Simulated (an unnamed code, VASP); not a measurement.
**Two plane-wave programs on AlCu3**

```
Cu Al
1.0
     0.00000    2.86863    2.86863
     2.86863    0.00000    2.86863
     2.86863    2.86863    0.00000
Cu Al
3 1
Direct
  0.75000 0.75000 0.75000
  0.25000 0.25000 0.25000
  0.50000 0.50000 0.50000
  0.00000 0.00000 0.00000
```

Change from the starting cell: volume scaled by 0.98.

Alike in both runs: task single point; functional PBE; k mesh 8 × 8 × 8; occupations fermi-dirac, width 0.05 eV; no spin polarisation.

```csv
,VASP,unnamed code
version,VASP 6.6.1,unnamed code
potentials or method,"VASP PAW PBE potentials, release 64 (Cu, Al)",unnamed-code PAW
plane-wave cutoff (eV),520,420
valence electrons in the cell,36,60
```

|  | VASP | unnamed code | unnamed code less VASP |
| --- | --- | --- | --- |
| gap on the k mesh at the Fermi level (eV) | none | none | - |
| pressure (GPa) | 9.8 | 9.2 | -0.56 |

A gap of «none» marks a metal or a gap that the smearing closes. The two sets of potentials don't hold the same shells in valence.

Run times:

|  | VASP | unnamed code |
| --- | --- | --- |
| wall time | not given | 1.1 s |
| run on | 1 core | 2 threads |
| processor | Intel Xeon 6975P-C (Granite Rapids) | Arm Neoverse V2 |
| launch command | `mpirun -np 1 vasp_std > vasp.out` | `dft run input.yaml --threads 2 --pin off --max-ram 5120MiB --backend cpu --events-out ev --progress --plain --runs-dir out` |

Each time is that of a single run on a host shared with other jobs, which can slow it. A run may also have computed things that aren't shown. The unnamed code was a development build. These times show the scale of the cost.
